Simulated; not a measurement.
Input and command of a calculation (plane waves; scalar-relativistic PAW potentials unless the input names others):

```yaml
crystal:
  lattice:
    - [4.127550495, 0.0, 0.0]
    - [0.0, 4.127550495, 0.0]
    - [0.0, 0.0, 4.127550495]
  atoms:
    - { symbol: Rb, position: [0.0, 0.0, 0.0] }
    - { symbol: Cl, position: [0.5, 0.5, 0.5] }
basis:
  ecutwfc: "40 Ry/bohr"
kpoints:
  mp_grid: { grid: [6, 6, 6] }
hamiltonian:
  xc: pbe
scf:
  occupations: { method: gaussian, width: 0.02 }
  max_iter: 100
output:
  forces: true
  eigenvalues: true
  stress: true
```

```bash
dft run input.yaml --threads 1 --pin off --max-ram 2560MiB --backend cpu --events-out ev --progress --plain --runs-dir out
```

Question: Will this input run?

Answer: The program refuses it, because of a cutoff in the wrong unit (basis.ecutwfc: 420 → "40 Ry/bohr"). With the sound run's settings it is accepted.

Abridged log:
```
Error: YAML parse error: error: line 10 column 12: unknown unit factor `Ry/bohr`
  --> <input>:10:12
   |
 8 |     - { symbol: Cl, position: [0.5, 0.5, 0.5] }
 9 | basis:
10 |   ecutwfc: "40 Ry/bohr"
   |            ^ unknown unit factor `Ry/bohr`
11 | kpoints:
12 |   mp_grid: { grid: [6, 6, 6] }
   |
```